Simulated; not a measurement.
# Several inputs for AlHO2

Cell: a COD entry.

Space group Pnma (No. 62); a = 9.4253, b = 2.8452, c = 4.4007 Å.

```
site  Wyckoff  site symmetry       x       y       z
  Al       4c            .m.  0.8554  0.7500  0.0448
   H       4c            .m.  0.0876  0.7500  0.4095
  O9       4c            .m.  0.1988  0.7500  0.7123
 O13       4c            .m.  0.0535  0.7500  0.1970
```

One atom of each set is listed.

Reference run. All values are calculated (DFT, PBE, plane waves and PAW, scalar-relativistic, 420 eV cutoff, Γ-centred 3×8×5 k-points, Fermi–Dirac smearing 0.02 eV), not measured.

It gives V_zz (10²¹ V/m²) O13 8.45 (η 0.10), H 3.07 (η 0.02), Al 0.87 (η 0.65), among others. Each of these runs changes the input as listed (caps on SCF iterations aside):

A. scf.convergence.dr2_threshold: not typed → 1e-05; scf.mixing.preconditioner: not typed → local_kerker
B. scf.eigensolver.kind: not typed → davidson; basis.precision: not typed → f64

Question: Which of these changes matter for the gradients?

Answer: 

```
run  O13 V_zz (η)   H V_zz (η)  Al V_zz (η)  largest change of a gradient tensor, all atoms       note
  A   8.45 (0.10)  3.07 (0.02)  0.87 (0.65)                                            0.00  converged
  B   8.45 (0.10)  3.07 (0.02)  0.87 (0.65)                                            0.00  converged
```

None of them moves a gradient tensor by more than 0.01.

On the reference run: At this cell the PBE pressure is 7 GPa, so with PBE the cell would grow if it were relaxed. The largest force is 0.6 eV/Å, so the atoms aren't at the calculated equilibrium and relaxing them would move these values.

Cost: 3 timed runs behind this (inputs of 16 atoms) took 13 to 16 s of wall time each, on one thread of Arm Neoverse V2. Launch command: `dft run input.yaml --threads 1 --pin off --max-ram 2560MiB --backend cpu --events-out ev --progress --plain --runs-dir out`. The hosts were shared, so the times are rough. The program was a development build.
